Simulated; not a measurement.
Crystal: TiFe.

```
Fe Ti
1.0
     2.97600    0.00000    0.00000
     0.00000    2.97600    0.00000
     0.00000    0.00000    2.97600
Fe Ti
1 1
Direct
  0.00000 0.00000 0.00000
  0.50000 0.50000 0.50000
```

A run of the program on this cell left the log below. Logs are shortened: lines on timing, memory, paths and dates and some standing lists are left out, and cuts for length are marked.

```text
Warning: output.stress: scf.convergence.dr2_threshold = 1e-7 eV (the SCF's general default) is looser than the 2e-10 eV advised for a printed stress (1e-10 eV for each atom of the cell: 2). What an SCF threshold leaves in a stress goes as its square root, and in the free energy as the threshold itself, and one threshold admits the most on a small cell: of the crystals measured, under no hybrid functional and no lock of the moments, on runs that ended without the residual-converged pass, on stresses that held no estimate of that error, the worst erred by over 100 MPa in a component at 1e-7 eV an atom and by under 5 at 1e-10. Set scf.convergence.dr2_threshold to 2e-10 eV or tighter. The threshold is an SCF's pass mark: one that does not reach it within its budget of iterations ends unconverged, or closes short of it on a stop that the run arms, and scf.convergence.dr2_threshold's page says what that costs each kind of run
Warning: RAYON_NUM_THREADS=2 ignored (pool sized by the plan → 2); use --threads N
Engine: dft, aarch64-unknown-linux-gnu
Pseudopotentials: kind: paw
Pseudopotential: Fe, paw, valence charge 16, recommended cutoff 420 eV (normal), Fe.paw
Pseudopotential: Ti, paw, valence charge 12, recommended cutoff 420 eV (normal), Ti.paw
Functional definition: PBEsol
  exchange = pbesol_x
  correlation = pbesol_c
Crystal: 2 atoms, lattice volume = 26.357 Å³
Basis set: ecut = 420 eV, 485 PW (Γ), exchange–correlation on 40×40×40 points (8 copies of the dense FFT grid, shifted against one another)
Bands: 21, of which v1, the nominal top of the filled ones, is band 14 counted from 1 (13 counted from 0)
Symmetry: 48 space group operations
Space group: Pm-3m (ITA 221), of the structure as read, at distance tolerance 3.0e-5 Å
Magnetic group: BNS 221.92 (UNI 1594), of the structure as read, at distance tolerance 3.0e-5 Å
k-points: 35 of 512
Non-local potential: Fe, projectors of the file, l = 0: 3, l = 1: 2, l = 2: 3, l = 3: 1
Non-local potential: Ti, projectors of the file, l = 0: 3, l = 1: 2, l = 2: 3, l = 3: 1
PAW form: soft (Blöchl's): semilocal exchange-correlation on the pseudo side does not see the compensation charge
PAW frozen core: Fe, regenerated for the run's functional, and the local potential with it (the file was generated under x = pbe(κ = 0.804, μ = 0.2195149727645171), c = pbe(β = 0.06672455060314922))
PAW frozen core: Ti, regenerated for the run's functional, and the local potential with it (the file was generated under x = pbe(κ = 0.804, μ = 0.2195149727645171), c = pbe(β = 0.06672455060314922))
PAW one-centre angular grid: Fe, 590 points (default); XC on 64 Gauss nodes
PAW one-centre angular grid: Ti, 590 points (default); XC on 64 Gauss nodes
Initial density: superposition of atomic densities (chi_scale 0.1, normalization cell)
Starting moments: Σ|m| = 6 μB on 2 of 2 sites
Initial wavefunctions: pseudopotential atomic-orbital guess
Functional: x = pbesol(κ = 0.804, μ = 0.12345679012345678), c = pbesol(β = 0.046)
[... 20 lines left out ...]
Harris-Foulkes:  -6919.366567 eV  (|F-HF|=8.19e-11)
Internal energy: -6919.337745 eV  (E = F + TS)
E sigma→0 (E₀):  -6919.352156 eV
Entropy (-TS):   -0.028822 eV (-14.411 meV/atom)
Fermi energy:    17.489551 (↑ 19.051281, ↓ 15.927822) eV
--- Per-component energies (eV) ---
  E_band       = -347.910020
  E_kinetic    = 628.570752
  E_local      = -2971.972335  (includes V_loc(G=0)·N_el)
  E_nonlocal   = 238.457817
  E_hartree    = 1253.868514
  E_xc         = -215.134803
  E_vxc        = -274.761608  (∫ρ·V_xc dr)
  E_paw        = -2362.736989  (= ΣΔE_a)
  E_vpaw       = -475.941978  (= ΣTr[D̂ρ^β])
  E_aug_tail   = 0.000910  (compensation charges beyond the density's cutoff)
  E_ewald      = -3490.710198
  E_core_change = 0.318586  (= ΣΔE_core)
  E_smearing   = -0.028822  (= −TS)
  E_closure    = 0.000000  (closes the sum)
  Σ components = -6919.366567   (vs F -6919.366567, Δ=0.00e0)
--- Forces (eV/Å), atoms counted from 1 ---
  atom   1  Fe     0.00000000     0.00000000    -0.00000000
  atom   2  Ti     0.00000000    -0.00000000    -0.00000000
  max |Σ_I F_I| component: 2.67e-29 eV/Å
--- Stress (GPa, compression-positive) ---
       39.626085       0.000000       0.000000
        0.000000      39.626085       0.000000
        0.000000      -0.000000      39.626085
  P = ⅓ Tr σ = 39.6261 GPa (396.261 kbar)
--- Band table (eV; the first three rows and the last of 70) ---
  k-point 0 ↑: bands = ["-72.3798", "-38.5356", "-38.5356", "-38.5356", "-38.4474", "-14.7702", "-14.7702", "-14.7702", "8.6671", "11.8369", "11.8369", "13.6329", "13.6329", "13.6329", "17.7345", "17.7345", "20.5647", "20.5647", "20.5647", "25.4212", "25.4212"]
  k-point 1 ↑: bands = ["-72.3794", "-38.5808", "-38.5351", "-38.5351", "-38.4016", "-14.8256", "-14.7667", "-14.7667", "8.9848", "11.9457", "11.9790", "13.5978", "13.5978", "13.6679", "17.6038", "17.7517", "20.0602", "20.0602", "20.5132", "24.2816", "26.2395"]
  k-point 2 ↑: bands = ["-72.3785", "-38.6420", "-38.5339", "-38.5339", "-38.3390", "-14.9577", "-14.7582", "-14.7582", "9.8768", "12.2345", "12.3233", "13.5169", "13.5169", "13.7547", "17.2578", "17.5218", "19.1624", "19.1624", "20.3868", "22.5371", "28.0894"]
  k-point 34 ↓: bands = ["-68.7078", "-36.8823", "-34.9754", "-34.9754", "-34.9754", "-13.5648", "-13.5648", "-13.5648", "15.7172", "15.7172", "15.7172", "16.4349", "16.4349", "16.4349", "17.8086", "17.8086", "22.8907", "22.8907", "25.6272", "27.0923", "27.0923"]
```

**Question.** Write the input and the command behind it.

**Answer.** Single point with PBEsol, collinear spin, ferromagnetic start. The files as run (others can give the same):

input.yaml
```yaml
crystal:
  lattice:
    - [2.976, 0.0, 0.0]
    - [0.0, 2.976, 0.0]
    - [0.0, 0.0, 2.976]
  atoms:
    - { symbol: Fe, position: [0.0, 0.0, 0.0], spin: 4.5 }
    - { symbol: Ti, position: [0.5, 0.5, 0.5], spin: 1.5 }
hamiltonian:
  xc: pbesol
  pseudopotentials: { kind: paw }
magnetization:
  spin_polarized: true
  initial_magnetization: 6.0
  spin_locking: { lock_magnetization: hard }
kpoints:
  mp_grid: { grid: [8, 8, 8] }
scf:
  occupations: { method: fermi_dirac, width: 0.05 }
  lower_state_search: "off"
output:
  forces: true
  stress: true
  eigenvalues: true
  write_density: true
  write_potential: true
  elf: true
  volumetric_format: npy
```

Potentials or basis: built-in PAW.
Run with:
```sh
$ dft run input.yaml --threads 2 --pin off --max-ram 5632MiB --backend cpu --events-out ev --progress --plain --runs-dir out
```

Caveat: the pressure on the cell as given is tens of GPa; the total moment is fixed, so each spin has its own Fermi level; the PAW data sets come from PBE, with cores solved anew for the run's functional, which leaves a small shift of forces and pressure; the thresholds are loose for stress.

Time and hardware: the PBEsol single point behind this (2 atoms in its input) needed 1.7 s of wall time on 2 threads of Arm Neoverse V2, with a peak memory of 0.31 GiB. The host was shared with other jobs. The program was a development build.
